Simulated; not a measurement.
The cell is COD entry 1509139, as deposited and not checked against the literature; nothing was relaxed.

An input for Ra and the output that it gave: DFT, PBE, all-electron LAPW, scalar-relativistic.

```yaml
crystal:
  lattice:
    - [-2.574, 2.574, 2.574]
    - [2.574, -2.574, 2.574]
    - [2.574, 2.574, -2.574]
  atoms:
    - { symbol: Ra, position: [0.0, 0.0, 0.0] }
kpoints:
  mp_grid: { grid: [10, 10, 10] }
  band_path:
    path:
      - [0.0, 0.0, 0.0]
      - [0.5, -0.5, 0.5]
      - [0.0, 0.0, 0.5]
      - [0.0, 0.0, 0.0]
      - [0.25, 0.25, 0.25]
      - [0.5, -0.5, 0.5]
      - [0.25, 0.25, 0.25]
      - [0.0, 0.0, 0.5]
    npoints: 8
scf:
  occupations: { method: fermi_dirac, width: 0.08 }
hamiltonian:
  xc: pbe
  pseudopotentials: { kind: all_electron, lapw: { basis_error: 0.0005 } }
output:
  forces: true
  stress: true
  eigenvalues: true
  fatbands: true
  populations: true
  dos: { projected: true, de: 0.2, e_range: [-14, 8] }
```

Output:

```
Ra: projections on atomic orbitals take those of the free atom 1s2 2s2 2p6 3s2 3p6 3d10 4s2 4p6 4d10 4f14 5s2 5p6 5d10 6s2 6p6 7s2, of charge +0.00 (hamiltonian.pseudopotentials.projection_atoms)
LAPW: plane waves up to 4.526 Å⁻¹, error target 5.0e-4 eV per atom; small_component_spin mean_spin; Ra in spheres of 2.229 Å, 26 of its electrons in bands, Dirac shells []
Engine: dft
Pseudopotentials: kind: all_electron
Pseudopotential: Ra, LAPW, valence charge 26, Koelling and Harmon's equation, gaussian nucleus
Functional definition: PBE
  parameter kappa = 0.804
  parameter beta = 0.06672455060314922
  exchange = pbe_x(kappa = kappa, mu = beta*pi^2/3)
  correlation = pbe_c(beta = beta)
Crystal: 1 atoms, lattice volume = 68.216 Å³
Basis set: ecut = 78.05629965103806 eV, 87 PW (Γ), exchange–correlation at level 2
Bands: 17, of which v1, the nominal top of the filled ones, is band 13 counted from 1 (12 counted from 0)
Symmetry: 48 space group operations
Space group: Im-3m (ITA 229), of the structure as read, at distance tolerance 4.1e-5 Å
k-points: 47 of 1000
Non-local potential: Ra, projectors of the file, none
Initial density: superposition of atomic densities (chi_scale 0.1, normalization cell)
Initial wavefunctions: plane waves of lowest kinetic energy (no species holds an atomic orbital)
Functional: x = pbe(κ = 0.804, μ = 0.2195149727645171), c = pbe(β = 0.06672455060314922)
iter 1 solved again at ethr=2.34e-5 eV; its pass at ethr=1.00e-1 eV (dr2=6.08e-3 eV) is discarded
SCF iter   1: F=—  HF=-679279.430283 eV  |F-HF|=—  |Δ(HF+E_count)|=         —  Δρ=2.17e-3  dr2=6.11e-3  ethr=2.34e-5  ⟨swp⟩=6.3  Hψ=5745  notcnv=0
preconditioner: auto → Kerker (q_TF=auto, 2.323 Å⁻¹)  [metal: Δε(μ)=0.081 eV  Ē_g=3.120 eV  σ=0.080 eV  W_gap=0.24  n_scr=12 (ndim 8)  ℏωp=6.4 eV  f_vac=0.000  D(μ)=1.03/eV (n_scr^D=0)]
SCF iter   2: F=—  HF=-679279.430216 eV  |F-HF|=—  |Δ(HF+E_count)|=   6.67e-5  Δρ=1.65e-3  dr2=3.69e-3  ethr=2.34e-5  ⟨swp⟩=2.0  Hψ=2617  notcnv=0
SCF iter   3: F=—  HF=-679279.431918 eV  |F-HF|=—  |Δ(HF+E_count)|=   1.70e-3  Δρ=9.95e-4  dr2=1.49e-3  ethr=1.42e-5  ⟨swp⟩=2.0  Hψ=2617  notcnv=0
SCF iter   4: F=—  HF=-679279.432475 eV  |F-HF|=—  |Δ(HF+E_count)|=   5.57e-4  Δρ=3.59e-4  dr2=2.38e-4  ethr=5.72e-6  ⟨swp⟩=2.2  Hψ=2622  notcnv=0
SCF iter   5: F=—  HF=-679279.432484 eV  |F-HF|=—  |Δ(HF+E_count)|=   9.41e-6  Δρ=1.29e-4  dr2=2.91e-5  ethr=9.14e-7  ⟨swp⟩=2.5  Hψ=2640  notcnv=0
SCF iter   6: F=—  HF=-679279.432484 eV  |F-HF|=—  |Δ(HF+E_count)|=   5.35e-7  Δρ=6.69e-5  dr2=6.40e-6  ethr=1.12e-7  ⟨swp⟩=2.0  Hψ=2617  notcnv=0
iter 7 solved again at ethr=6.50e-10 eV; its pass at ethr=2.46e-8 eV (dr2=1.69e-7 eV) is discarded
SCF iter   7: F=—  HF=-679279.432485 eV  |F-HF|=—  |Δ(HF+E_count)|=   1.17e-6  Δρ=1.21e-5  dr2=1.68e-7  ethr=6.50e-10  ⟨swp⟩=2.2  Hψ=4258  notcnv=0
SCF iter   8: F=-679279.432485 eV  HF=-679279.432485 eV  |F-HF|=1.11e-8  |Δ(HF+E_count)|=   9.97e-8  Δρ=3.32e-6  dr2=6.68e-9  ethr=6.48e-10  ⟨swp⟩=3.0  Hψ=2696  notcnv=0
SCF 1 converged in 8 iterations: F = -679279.432485 eV  dr2 = 6.68e-9
NSCF: frozen V_eff on 57 k-points
SCF converged after 8 iterations
Free energy (F): -679279.432485 eV
Harris-Foulkes:  -679279.432485 eV  (|F-HF|=1.11e-8)
Internal energy: -679279.409610 eV  (E = F + TS)
E sigma→0 (E₀):  -679279.421047 eV
Entropy (-TS):   -0.022875 eV (-22.875 meV/atom)
Fermi energy:    9.022749 eV
--- Per-component energies (eV) ---
  E_band       = -1487.014146
  E_kinetic    = 803521.466881
  E_xc         = -11956.905133
  E_electrostatic = -1470843.971358  (all electrons and nuclei)
  E_smearing   = -0.022875  (= −TS)
  E_closure    = 0.000000  (closes the sum)
  E_atoms      = -679278.089888  (free atoms, spherical and without spin; not in F)
  Σ components = -679279.432485   (vs F -679279.432485, Δ=0.00e0)
  Basis errors (estimates in eV, not in F): energy 1.5e-4 per atom: plane waves 1.3e-4 (6.8e-5 summed), levels above the bands 4.9e-20, relativity 1.2e-8, radial functions 1.5e-5, core shells 2.2e-9; eigenvalues (radial functions only) 5.7e-7; not estimated: angular momenta, meshes, grids; target (lapw.basis_error) 5.0e-4; muffin-tin radii Ra 2.229 Å
--- Forces (eV/Å), atoms counted from 1 ---
  atom   1  Ra    -0.00000000     0.00000000     0.00000000
  max |Σ_I F_I| component: 2.34e-31 eV/Å
--- Stress (GPa, compression-positive) ---
        0.317852      -0.000000      -0.000000
       -0.000000       0.317852       0.000000
       -0.000000       0.000000       0.317852
  P = ⅓ Tr σ = 0.3179 GPa (3.179 kbar)
--- Band table (eV; the first three rows and the last of 47) ---
  k-point 0: bands = ["-146.3006", "-146.3006", "-146.3006", "-56.0437", "-56.0437", "-56.0437", "-56.0391", "-56.0391", "-21.8157", "-3.3182", "-3.3182", "-3.3182", "5.8520", "11.1380", "11.1380", "11.1380", "12.6556"]
  k-point 1: bands = ["-146.3006", "-146.3006", "-146.3006", "-56.0437", "-56.0437", "-56.0437", "-56.0392", "-56.0392", "-21.8129", "-3.3822", "-3.3372", "-3.3187", "6.0609", "10.9368", "10.9834", "11.3286", "12.2721"]
  k-point 2: bands = ["-146.3006", "-146.3006", "-146.3006", "-56.0437", "-56.0437", "-56.0436", "-56.0392", "-56.0392", "-21.8055", "-3.5422", "-3.3863", "-3.3201", "6.6208", "10.4962", "10.5383", "11.8856", "12.2254"]
  k-point 46: bands = ["-146.3006", "-146.3006", "-146.3006", "-56.0436", "-56.0436", "-56.0436", "-56.0392", "-56.0392", "-21.7635", "-3.7326", "-3.7326", "-3.7326", "8.5150", "8.5150", "13.0137", "13.0137", "13.0137"]
--- Löwdin populations: 1 site ---
  site symbol       q [e]
     0     Ra     87.4754
  spilling = 0.005961 (of n_electrons = 88.000000)
```

Timing: the run behind this needed 30 s on one thread (processor not recorded). The program was a development build.
